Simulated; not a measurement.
The system is MnAu.

```
Au Mn
1.0
     3.20776    0.00000    0.00000
     0.00000    3.20776    0.00000
     0.00000    0.00000    3.20776
Au Mn
1 1
Direct
  0.00000 0.00000 0.00000
  0.50000 0.50000 0.50000
```

The cell comes from a database or a generator and needn't be the stable form of this composition.

* Program: an electronic-structure code
* Task: relaxation of cell and atoms
* Functional: BLYP
* Potentials or basis: built-in PAW
* Cutoff: 420 eV (not typed: the program's choice for these potentials)
* k mesh: 8 × 8 × 8
* Occupations: fermi-dirac, width 0.05 eV
* Spin: collinear spin, ferromagnetic start
* Starting moments: [0.0, 4.0] μB

At the start: volume 16.50 Å³/atom.

Problem. How do energy, volume and symmetry change on relaxing?

Solution. It ends after 5 steps and the volume is 17.68 Å³/atom (+7.1 %); space group Pm-3m (No. 221, to 0.05 Å); moment 4.12 μB per cell.

Step by step:
| step | energy change (eV) | largest force (eV/Å) | volume (Å³) |
| --- | --- | --- | --- |
| 1 | 0.0000 | 0.0000 | 33.01 |
| 2 | -0.0361 | 0.0000 | 36.66 |
| 3 | -0.0497 | 0.0000 | 35.46 |
| 4 | -0.0498 | 0.0000 | 35.37 |
| 5 | -0.0507 | 0.0000 | 35.37 |

Final structure:
```
CELL_PARAMETERS angstrom
3.28244 0.00000 0.00000
0.00000 3.28244 0.00000
0.00000 0.00000 3.28244
ATOMIC_POSITIONS crystal
Au 0.00000 0.00000 0.00000
Mn 0.50000 0.50000 0.50000
```

Caveat: the plane-wave basis is chosen anew once the cell has moved, so the energies of steps on either side of that aren't comparable; the PAW data sets come from PBE, with cores solved anew for the run's functional, which leaves a small shift of forces and pressure.

The BLYP cell relaxation behind this (2 atoms in its input) took 24 s of wall time on 2 threads of Intel Xeon at 2.5 GHz (Skylake/Cascade Lake), with a peak memory of 0.39 GiB. Launch command: `dft run input.yaml --threads 2 --pin off --max-ram 5632MiB --backend cpu --events-out ev --progress --plain --runs-dir out`. The host was shared with other jobs. The program was a development build.
